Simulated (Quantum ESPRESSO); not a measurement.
Wanted: the native input for a Quantum ESPRESSO 7.5 run.

| Quantity | Value |
| --- | --- |
| Task | single point |
| Functional | PBE |
| Potentials or basis | SSSP 1.3 efficiency PBE |
| Cutoff | 748 eV |
| Density cutoff | 5987 eV |
| k mesh | 10 × 10 × 10 |
| Occupations | fermi-dirac, width 0.05 eV |
| Spin | no spin polarisation |
| Mixing beta | 0.5 |
| Most SCF iterations | 120 |
| SCF threshold | 4e-10 Ry |

The system is ZrB.

```
CELL_PARAMETERS angstrom
0.00000 2.32500 2.32500
2.32500 0.00000 2.32500
2.32500 2.32500 0.00000
ATOMIC_POSITIONS crystal
Zr 0.99841 0.00989 0.00417
B 0.50243 0.49132 0.51522
```

The cell isn't the ideal one: atoms moved at random, drawn with an rms of 0.05 Å.

One way to write it, as run:

pw.in

```
&CONTROL
  calculation = 'scf'
  prefix = 'pwscf'
  outdir = './tmp'
  pseudo_dir = './pseudo'
  tprnfor = .true.
  tstress = .true.
  disk_io = 'nowf'
/
&SYSTEM
  ibrav = 0
  nat = 2
  ntyp = 2
  ecutwfc = 55
  ecutrho = 440
  nbnd = 13
  occupations = 'smearing'
  smearing = 'fd'
  degauss = 0.00367493
/
&ELECTRONS
  conv_thr = 4d-10
  electron_maxstep = 120
  mixing_beta = 0.5
/
ATOMIC_SPECIES
Zr    91.2240 Zr_pbe_v1.uspp.F.UPF
B     10.8100 b_pbe_v1.4.uspp.F.UPF
CELL_PARAMETERS angstrom
   0.0000000000    2.3250000000    2.3250000000
   2.3250000000    0.0000000000    2.3250000000
   2.3250000000    2.3250000000    0.0000000000
ATOMIC_POSITIONS crystal
Zr    -0.0015920000    0.0098860000    0.0041700000
B      0.5024290000    0.4913190000    0.5152160000
K_POINTS automatic
10 10 10 0 0 0
```

Potentials or basis: SSSP 1.3 efficiency PBE.

Launch:

```bash
$ OMP_NUM_THREADS=1 pw.x -in pw.in > pw.out
```

Results of the run:

| Property | Result |
| --- | --- |
| Pressure | 34.5 GPa |
| Largest force | 0.501 eV/Å |
| Band gap on the k mesh | none (metal or under the smearing width) |

It took 82 s on 1 thread of Arm Neoverse V2, with other jobs on the host, peak memory 0.25 GiB.
